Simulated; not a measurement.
LDA, PBE, PBEsol and r²SCAN on ZrIr

```
CELL_PARAMETERS angstrom
3.31800 0.00000 0.00000
0.00000 3.31800 0.00000
0.00000 0.00000 3.31800
ATOMIC_POSITIONS crystal
Zr 0.50000 0.50000 0.50000
Ir 0.00000 0.00000 0.00000
```

Atoms are numbered in the order listed.

The cell is COD entry 1523583, as deposited and not checked against the literature; nothing was relaxed.

Spin polarisation is left out, and whether a magnetic state lies lower isn't shown here.

No spin–orbit coupling, which matters for the heavy atoms here.

One fixed cell is solved with several functionals by all-electron LAPW, scalar-relativistically. A positive pressure means that the functional wants a larger cell.

Sampling and basis: a Γ-centred 10×10×10 k mesh, Fermi–Dirac smearing of 0.05 eV, basis error target 0.25 meV/atom, no spin polarisation.

**Question.** Order the settings by the pressure that they give at this fixed cell, lowest first.
A. r²SCAN
B. PBEsol
C. LDA
D. PBE

**Answer.** C (-12.46 GPa), B (-8.60 GPa), A (-4.35 GPa), D (-2.16 GPa).

```json
{"setting": "PBE", "P (GPa)": "-2.16", "lowest level at Γ above −25 eV, from the valence-band top or, without a gap, the Fermi level (eV)": "-8.17"}
{"setting": "LDA", "P (GPa)": "-12.46", "lowest level at Γ above −25 eV, from the valence-band top or, without a gap, the Fermi level (eV)": "-8.17"}
{"setting": "PBEsol", "P (GPa)": "-8.60", "lowest level at Γ above −25 eV, from the valence-band top or, without a gap, the Fermi level (eV)": "-8.19"}
{"setting": "r²SCAN", "P (GPa)": "-4.35", "lowest level at Γ above −25 eV, from the valence-band top or, without a gap, the Fermi level (eV)": "-8.65"}
```

Time and hardware: 4 timed runs behind this (inputs of 2 atoms) took 41 to 51 s of wall time each, on one thread of Arm Neoverse V1 (where recorded). Launch command of the longest: `dft run input.yaml --threads 1 --pin off --max-ram 2048MiB --backend cpu --events-out ev --progress --plain --runs-dir out`. Some hosts were shared with other jobs. The program was a development build.
